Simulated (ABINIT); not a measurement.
A calculation with ABINIT 10.8.3 (patched build) of HfS3 (ASE script, Cartesian positions):

run.py

```python
import json, os
import numpy as np
from ase.units import GPa
from ase.calculators.abinit import Abinit, AbinitProfile
from ase.io import read

atoms = read('HfS3.xyz')

profile = AbinitProfile(command='mpirun --bind-to none -np 4 abinit', pp_paths=[os.path.abspath('pseudos')])
params = dict(
    pps='pawxml', xc='PBE',
    chksymtnons=0,
    tolsym=1e-06,
    ecut=544.2277,
    pawecutdg=1088.4554,
    pawxcdev=0,
    kptopt=1,
    ngkpt=[5, 7, 3],
    nshiftk=1,
    shiftk=[0.0, 0.0, 0.0],
    ixc=11,
    nband=36,
    occopt=3,
    tsmear=0.05,
    nstep=100,
    tolvrs=1e-09,
    prtwf=0,
    prtden=0,
)

atoms.calc = Abinit(profile=profile, directory='run', **params)
energy = atoms.get_potential_energy()
forces = atoms.get_forces()
stress = atoms.get_stress()
print(f'energy {energy:.6f} eV')
print('forces (eV/A)')
print(np.round(forces, 5))
print('stress (GPa, Voigt, tension positive)', np.round(stress / GPa, 4))
json.dump(dict(energy=energy, forces=forces.tolist(), stress=stress.tolist(), cell=atoms.cell.tolist(), frac=atoms.get_scaled_positions(wrap=False).tolist()), open('results.json', 'w'))
```

The input HfS3.xyz:

```xyz
8
Lattice="5.1340115123 0.0000000000 0.0000000000 0.0000000000 3.5988844500 0.0000000000 -1.2058819440 0.0000000000 9.0894540011" Properties=species:S:1:pos:R:3 pbc="T T T"
Hf     3.2473963690      0.8997211125      3.1689514241
Hf     0.6807331993      2.6991633375      5.9205025770
S      2.2128747444      2.6991633375      1.6183641052
S      1.7152548239      0.8997211125      7.4710898959
S      3.2481173967      2.6991633375      5.0164788436
S      0.6800121716      0.8997211125      4.0729751575
S     -0.3530035958      0.8997211125      7.4698516396
S      4.2811331641      2.6991633375      1.6196023615
```

Potentials or basis: JTH PAW PBE v2.0.

Run with:

```sh
$ python run.py
```

The cell is a database's computed one.

Task: Write the same calculation in another form: native input, structure from a POSCAR.

Result: As run:

The input run.abi:

```
pp_dirpath "./"
pseudos "Hf.GGA_PBE-JTH.xml, S.GGA_PBE-JTH.xml"

structure "poscar:POSCAR"
natom 8
chkprim 0
chksymtnons 0
tolsym 1.0e-6

ecut 544.227725 eV
pawecutdg 40.0
pawxcdev 0

kptopt 1
ngkpt 5 7 3
nshiftk 1
shiftk 0.0 0.0 0.0

ixc 11

nband 36
occopt 3
tsmear 0.05 eV

nstep 100
tolvrs 1.0e-9

iomode 3
prtwf 0
prteig 0
prtebands 0
enunit 2
prtden 1
prtvha 1
prtvclmb 1
prtpot 1
```

POSCAR

```
HfS3
1.0
    5.1340115123      0.0000000000      0.0000000000
    0.0000000000      3.5988844500      0.0000000000
   -1.2058819440      0.0000000000      9.0894540011
Hf S
2 6
Direct
    0.7144151500      0.2500000000      0.3486404600  Hf
    0.2855848500      0.7500000000      0.6513595400  Hf
    0.4728427800      0.7500000000      0.1780485500  S
    0.5271572200      0.2500000000      0.8219514500  S
    0.7622976400      0.7500000000      0.5519010100  S
    0.2377023600      0.2500000000      0.4480989900  S
    0.1242709600      0.2500000000      0.8218152200  S
    0.8757290400      0.7500000000      0.1781847800  S
```

Potentials or basis: JTH PAW PBE v2.0.

Run with:

```console
$ mpirun --bind-to none -np 4 abinit run.abi > log 2>&1
```

Both were run:

|  | ASE script, Cartesian positions | native input, structure from a POSCAR |
| --- | --- | --- |
| Pressure | 1.7 GPa | 1.7 GPa |
| Largest force | 0.393 eV/Å | 0.393 eV/Å |
| Band gap on the k mesh | 1.12 eV, indirect (least direct gap 1.15 eV) | 1.12 eV, indirect (least direct gap 1.15 eV) |
| Valence electrons inside the program's atomic spheres | Hf 9.42; S 3.59, 3.63, 3.60 | Hf 9.42; S 3.59, 3.63, 3.60 |

Keys that steer only the numerical path or the files written may differ.

Caveat: spin-orbit coupling is left out, which moves the levels of the heavy elements; an odd mesh through Γ misses points on the zone boundary, where band edges often lie; this functional lacks dispersion, which binds the layers, so the pressure and a relaxed spacing across them are unreliable.

Run times: of two timed runs behind this (PBE single point; inputs of 8 atoms), the shorter needed 86 s of wall time and the longer 87 s, on 4 MPI ranks of Arm Neoverse V1. The hosts were shared, so the times are rough.
